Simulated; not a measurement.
Crystal: LiMg.

```
Mg Li
1.0
     3.41533    0.00000    0.00000
     0.00000    3.41533    0.00000
     0.00000    0.00000    3.41533
Mg Li
1 1
Direct
  0.50000 0.50000 0.50000
  0.00000 0.00000 0.00000
```

The cell comes from a database or a generator and needn't be the stable form of this composition.

* Program: an electronic-structure code
* Task: relaxation of cell and atoms
* Functional: PBEsol
* Dispersion: D3(BJ)
* Potentials or basis: built-in PAW
* Cutoff: 420 eV (not typed: the program's choice for these potentials)
* k mesh: 8 × 8 × 8
* Occupations: fermi-dirac, width 0.05 eV
* Spin: no spin polarisation

At the start: volume 19.92 Å³/atom.

Task: Where does the relaxation end?

Result: It ends after 4 steps and the volume is 18.52 Å³/atom (-7.0 %); space group Pm-3m (No. 221, to 0.05 Å).

The path:
```csv
step,energy change (eV),largest force (eV/Å),volume (Å³)
1,0.0000,0.0000,39.84
2,-0.0176,0.0000,37.13
3,-0.0176,0.0000,37.04
4,-0.0176,0.0000,37.04
```

Final structure:
```yaml
crystal:
  lattice:
    - [3.33345, 0.00000, 0.00000]
    - [0.00000, 3.33345, 0.00000]
    - [0.00000, 0.00000, 3.33345]
  atoms:
    - { symbol: Mg, position: [0.50000, 0.50000, 0.50000] }
    - { symbol: Li, position: [0.00000, 0.00000, 0.00000] }
```

Caveat: the plane-wave basis is chosen anew once the cell has moved, so the energies of steps on either side of that aren't comparable; pairwise dispersion overbinds metals, which lowers pressure and volume; the PAW data sets come from PBE, with cores solved anew for the run's functional, which leaves a small shift of forces and pressure.

Cost: the PBEsol+D3(BJ) cell relaxation behind this (2 atoms in its input) took 2.4 s (wall time) on 2 threads of Intel Xeon Platinum 8259CL (Skylake/Cascade Lake), with a peak memory of 0.37 GiB. The command was `dft run input.yaml --threads 2 --pin off --max-ram 5632MiB --backend cpu --events-out ev --progress --plain --runs-dir out`. The host was shared, and the program was a development build.
